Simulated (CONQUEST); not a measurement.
# PbS (Galena) under changes of volume

One of the cells (26.086 Å³/atom); the others are scaled copies at fixed shape and fractional positions:

```xyz
4
Lattice="4.1942 0.0000 0.0000 0.0000 4.1942 0.0000 0.0000 0.0000 5.9315" Properties=species:S:1:pos:R:3 pbc="T T T"
Pb    0.0000    0.0000    0.0000
Pb    2.0971    2.0971    2.9657
S     0.0000    0.0000    2.9657
S     2.0971    2.0971    0.0000
```

```yaml
Program: CONQUEST 1.3
Functional: PBE
Potentials_or_basis: PseudoDojo NC PBE, DZ, grid of 40 × 40 × 60 points
k_mesh: 6 × 6 × 5
Occupations: fermi-dirac, width 0.05 eV
Spin: no spin polarisation
```

```csv
volume (Å³/atom),energy over the lowest point (meV/atom),pressure (GPa)
24.521,94.41,9.8
25.042,65.69,7.7
25.564,?,?
26.086,25.77,4.6
26.607,12.96,3.3
27.129,4.51,2.0
27.651,0.00,0.8
```

**Question.** What does the run at 25.564 Å³/atom give?

**Answer.** Energy over the lowest point 43.32 meV/atom; pressure 6.2 GPa.

Worked out: A Birch-Murnaghan fit of order 3 (a polynomial in V^(-2/3)) to the other rows has its minimum at 28.11 Å³/atom, just outside them, with B0 = V·E''(V) = 51 GPa and B' = 4.9. It gives 43.06 meV/atom at 25.564 Å³/atom, against the run's 43.32, and -dE/dV = 6.1 GPa, against 6.2.

Energies are extrapolated to zero smearing.

Caveats: the atomic basis is small; the basis of atomic orbitals isn't converged, which shifts pressures, moduli and gaps; the run breaks the cell's symmetry a little (some runs).

Cost: 7 timed runs behind this (PBE equation of state) needed 15 to 17 s of wall time each (median 16 s), on one thread of Intel Xeon 6975P-C (Granite Rapids). Launch command: `Conquest`. The hosts were shared with other jobs.
